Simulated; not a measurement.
K2Se: pressure as volume scale varies

Periodic Kohn-Sham DFT of a crystal at fixed atoms, scaled to volume_scale times the given cell; pressure positive in compression, energy less spherical unpolarised free atoms, largest_vzz the field gradient of largest size among the nuclei. The results are calculated, by an electronic-structure code.

The cell before it is scaled or strained (space group Fm-3m, No. 225):
```
K2Se
1.0
      0.0000     3.8380     3.8380
      3.8380     0.0000     3.8380
      3.8380     3.8380     0.0000
K Se
2 1
Direct
  0.25000 0.25000 0.25000
  0.75000 0.75000 0.75000
  0.00000 0.00000 0.00000
```

Settings of every row: method frozen-core PAW; functional LDA; relativity scalar; k mesh 6x6x6; filling fermi-dirac; smearing width 0.03 eV; wave cutoff 420 eV; paw set soft_2.

Atom start moment: 0 on all atoms.

Limits: PAW files made with PBE.

```csv
row,volume scale,V (Å³/atom),pressure (GPa)
1,0.94,35.428,-0.507
2,0.96,36.182,-0.872
3,0.98,36.936,-1.197
4,0.99,37.313,-1.345
5,1,37.69,?
6,1.01,38.067,-1.616
7,1.02,38.444,-1.74
8,1.04,39.197,-1.966
9,1.06,39.951,-2.166
```

Question: what pressure should row 5 give?

Worked fit of pressure. Take u = (V_r/V)^(2/3) − 1 with V_r = 37.69 Å³ an atom, which is twice the finite (Eulerian) strain; such expansions in the strain, on which the Birch-Murnaghan equation of state is built, carry the rest volume and the bulk modulus. The shown rows have u = 0.04212, 0.0276, 0.01356, 0.00672, -0.00661, -0.01312, -0.0258, -0.03809. Least squares give pressure = −1.4846 + 20.322 × u + 66.12 × u² + 59 × u³ GPa; a parabola predicts inner rows, each left out in turn, worse (root mean square 0.00098 against 0.0002 GPa). All shown rows lie on it to the printed digit. The withheld row has u = 0, so the fit gives −1.4846 + 20.322 × (0) + 66.12 × (0)² + 59 × (0)³ = -1.485 GPa.

The calculation gave -1.485 GPa. The fit meets it to the printed digit.

Cost: 9 timed runs behind this (inputs of 3 atoms) needed 3.2 to 18 s of wall time each (median 3.7 s), on one thread of Arm Neoverse V1 or Arm Neoverse V2. Launch command: `dft run input.yaml --threads 1 --pin off --max-ram 4096MiB --backend cpu --events-out ev --progress --plain --runs-dir out`. The hosts were shared with other jobs. The program was a development build.
